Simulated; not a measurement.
Crystal: LaSb.

```
CELL_PARAMETERS angstrom
0.00000 3.24500 3.24500
3.24500 0.00000 3.24500
3.24500 3.24500 0.00000
ATOMIC_POSITIONS crystal
La 0.00000 0.00000 0.00000
Sb 0.50000 0.50000 0.50000
```

- Program: an electronic-structure code
- Task: relaxation of cell and atoms
- Functional: r2SCAN
- Potentials or basis: built-in PAW
- Cutoff: 500 eV (not typed: the program's choice for these potentials)
- k mesh: 7 × 7 × 7
- Occupations: fermi-dirac, width 0.05 eV
- Spin: no spin polarisation

At the start: volume 34.17 Å³/atom.

How do energy, volume and symmetry change on relaxing?

It ends after 5 steps and the volume is 35.34 Å³/atom (+3.4 %); space group Fm-3m (No. 225, to 0.05 Å).

The path:
```tsv
step	energy change (eV)	largest force (eV/Å)	volume (Å³)
1	0.0000	0.0000	68.34
2	-0.0058	0.0000	72.51
3	-0.0138	0.0000	70.78
4	-0.0139	0.0000	70.68
5	-0.0142	0.0000	70.68
```

Final structure:
```cif
data_structure
_symmetry_space_group_name_H-M 'P 1'
_symmetry_Int_Tables_number 1
_cell_length_a 4.6409
_cell_length_b 4.6409
_cell_length_c 4.6409
_cell_angle_alpha 60.000
_cell_angle_beta 60.000
_cell_angle_gamma 60.000
_cell_volume 70.68
loop_
_atom_site_label
_atom_site_type_symbol
_atom_site_fract_x
_atom_site_fract_y
_atom_site_fract_z
_atom_site_occupancy
La1 La 0.00000 0.00000 0.00000 1
Sb1 Sb 0.50000 0.50000 0.50000 1
```

Caveat: the magnetic or orbital state may not be the lowest; the plane-wave basis is chosen anew once the cell has moved, so the energies of steps on either side of that aren't comparable; the PAW data sets come from PBE, with cores solved anew for the run's functional, which leaves a small shift of forces and pressure.

Time and hardware: the r2SCAN cell relaxation behind this (2 atoms in its input) took 15 s of wall time on 2 threads of Arm Neoverse V1, with a peak memory of 0.56 GiB. Launch command: `dft run input.yaml --threads 2 --pin off --max-ram 5632MiB --backend cpu --events-out ev --progress --plain --runs-dir out`. The host was shared, and the program was a development build.
